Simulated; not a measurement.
Ti$_{2}$AlC (P6_3/mmc), random displacements

Method: DFT r2SCAN, scalar-relativistic, plane waves, PAW. The runs took a 500 eV cutoff, a Γ-centred 12×12×4 mesh and Gaussian smearing (0.15 eV). No spin polarisation. Energies are free energies at this smearing, counted from the undisturbed cell; pressure is positive in compression.

Zero of the scan (relaxed at this level; it needn't be the usual structure):

```
Ti Al C
1.0
     3.05474    0.00000    0.00000
    -1.52737    2.64548    0.00000
     0.00000    0.00000   13.71823
Ti Al C
4 2 2
Cartesian
  0.0000 1.7637 1.1449
  1.5274 0.8818 8.0040
  1.5274 0.8818 12.5734
  0.0000 1.7637 5.7142
  0.0000 1.7637 10.2887
  1.5274 0.8818 3.4296
  0.0000 0.0000 0.0000
  0.0000 0.0000 6.8591
```

The atoms are displaced (Å, in the unstrained cell):

| atom | ux | uy | uz |
| --- | --- | --- | --- |
| Ti1 | 0.005 | 0.003 | 0.001 |
| Ti2 | -0.059 | 0.043 | -0.053 |
| Ti3 | 0.027 | -0.039 | -0.013 |
| Ti4 | -0.012 | 0.027 | 0.042 |
| Al5 | 0.016 | 0.009 | -0.006 |
| Al6 | 0.001 | -0.064 | 0.022 |
| C7 | -0.017 | 0.024 | -0.010 |
| C8 | 0.038 | -0.004 | 0.017 |

Strain (Voigt, engineering shear): (0.0269, 0.0276, -0.0477, -0.0559, -0.0625, 0.0275).

Task: What are the energy change, the stress and the forces?

Result: ΔE = 121.6 meV/atom; stress (xx, yy, zz, yz, xz, xy; compression positive) (-3.40, -3.34, 16.05, 8.26, 10.71, -2.84) GPa.
| atom | Fx (eV/Å) | Fy | Fz |
| --- | --- | --- | --- |
| Ti1 | 0.44 | 0.48 | 0.41 |
| Ti2 | 1.76 | 0.25 | 2.04 |
| Ti3 | -1.05 | 0.28 | -0.43 |
| Ti4 | -0.29 | -0.83 | -1.60 |
| Al5 | -0.07 | -0.08 | -0.23 |
| Al6 | -0.03 | 0.22 | 0.05 |
| C7 | 0.62 | -0.79 | 0.14 |
| C8 | -1.39 | 0.46 | -0.39 |

Cost: 1 run of about 5.3 core-minutes, on Arm Neoverse V2 (shared hosts).